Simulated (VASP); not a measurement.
Set up this calculation in VASP 6.6.1, as the native input.

- Task: relaxation of cell and atoms
- Functional: LDA
- Potentials or basis: VASP PAW LDA potentials, release 64 (Li_sv, Ta_pv, O)
- Cutoff: 600 eV
- k mesh: 6 × 6 × 6
- Occupations: gaussian, width 0.03 eV
- Spin: no spin polarisation
- Further INCAR settings: ALGO = Normal; EDIFF = 1e-07; IBRION = 2; EDIFFG = -0.005; NSW = 90; ISIF = 3

The structure of LiTaO3 lies in POSCAR:

```
LiTaO3                                  
1.0
    2.5378147263      1.4652080154      4.5557908076
   -2.5378147263      1.4652080154      4.5557908076
   -0.0000000000     -2.9304160307      4.5557908076
  Li              Ta              O             
     2     2     6
Direct
     0.2834092125543312    0.2834092125543312    0.2834092125543312
     0.7834092125543312    0.7834092125543312    0.7834092125543312
     0.9991232186135992    0.9991232186135992    0.9991232186135992
     0.4991232186135994    0.4991232186135994    0.4991232186135994
     0.1124445320575109    0.3719408535983018    0.7241821831762598
     0.7241821831762598    0.1124445320575109    0.3719408535983018
     0.3719408535983018    0.7241821831762598    0.1124445320575110
     0.2241821831762598    0.8719408535983015    0.6124445320575108
     0.8719408535983015    0.6124445320575108    0.2241821831762599
     0.6124445320575108    0.2241821831762599    0.8719408535983015
```

The input as run:

INCAR

```
ALGO = Normal
EDIFF = 1E-7
EDIFFG = -0.005
ENCUT = 600
GGA = CA
IBRION = 2
ISIF = 3
ISMEAR = 0
KPAR = 4
LASPH = True
LCHARG = False
LREAL = False
LWAVE = False
NELM = 80
NSW = 90
PREC = Accurate
SIGMA = 0.03
```

KPOINTS

```
k-points
0
Gamma
  6 6 6
```

Potentials or basis: VASP PAW LDA potentials, release 64 (Li_sv, Ta_pv, O).

Launch:

```console
$ cat potpaw_LDA.64/Li_sv/POTCAR potpaw_LDA.64/Ta_pv/POTCAR potpaw_LDA.64/O/POTCAR > POTCAR
$ mpirun -np 4 vasp_std > vasp.out
```

Results of the run:

```json
{"Relaxed volume": "10.17 Å³/atom", "Relaxed cell": "a = 5.419 Å, b = 5.419 Å, c = 5.419 Å, α = 55.86°, β = 55.86°, γ = 55.86°", "Space group after relaxing (to 0.05 Å)": "R3c (No. 161)", "Energy gained by relaxing": "0.0 meV/atom", "Ionic steps": "6", "Pressure after relaxing": "0.0 GPa", "Band gap on the k mesh": "3.74 eV, indirect (least direct gap 3.77 eV)"}
```

Caveat: the cutoff is under 1.25 times the usual one of these potentials, so pressure, stress and relaxed cells hold a basis-set (Pulay) error; spin-orbit coupling is left out, which moves the levels of the heavy elements.

It took 69 s on 4 MPI ranks on Intel(R) Xeon(R) 6975P-C (Granite Rapids), on a shared host, peak memory 0.35 GiB a rank.
